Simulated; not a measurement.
The system is HfTaN2.

```
CELL_PARAMETERS angstrom
1.58632 0.91586 5.13439
-1.58632 0.91586 5.13439
0.00000 -1.83172 5.13439
ATOMIC_POSITIONS crystal
Ta 0.50000 0.50000 0.50000
Hf 0.00000 0.00000 0.00000
N 0.74970 0.74970 0.74970
N 0.25030 0.25030 0.25030
```

The cell comes from a database or a generator and needn't be the stable form of this composition.

Base run:

```yaml
Program: an electronic-structure code
Functional: PBEsol
Potentials_or_basis: all-electron LAPW, scalar-relativistic
Cutoff: 324 eV (chosen from the basis error)
Basis_error_allowed: 0.002 eV/atom
k_mesh: 10 × 10 × 10
Occupations: fermi-dirac, width 0.05 eV
Spin: no spin polarisation
```

Its results: band gap on the k mesh none (metal or under the smearing width); pressure -7.7 GPa; largest force 0.257 eV/Å.

The run is repeated on the same cell with these changes: hubbard terms from none to Hf d U = 6 eV, Ta d U = 6 eV. What comes out?

Band gap on the k mesh none (metal or under the smearing width); pressure 0.8 GPa; largest force 0.371 eV/Å.

Caveats: U is the effective U less J, on atomic orbitals that reach past the spheres (some runs); U without spin polarisation on a metal has little footing (some runs).

Time and hardware: of two timed runs behind this (inputs of 4 atoms), the shorter took 64 s of wall time and the longer 87 s, on 2 threads of Arm Neoverse V2. Launch command: `dft run input.yaml --threads 2 --pin off --max-ram 8192MiB --backend cpu --events-out ev --progress --plain --runs-dir out`. The hosts were shared, so the times are rough. The program was a development build.
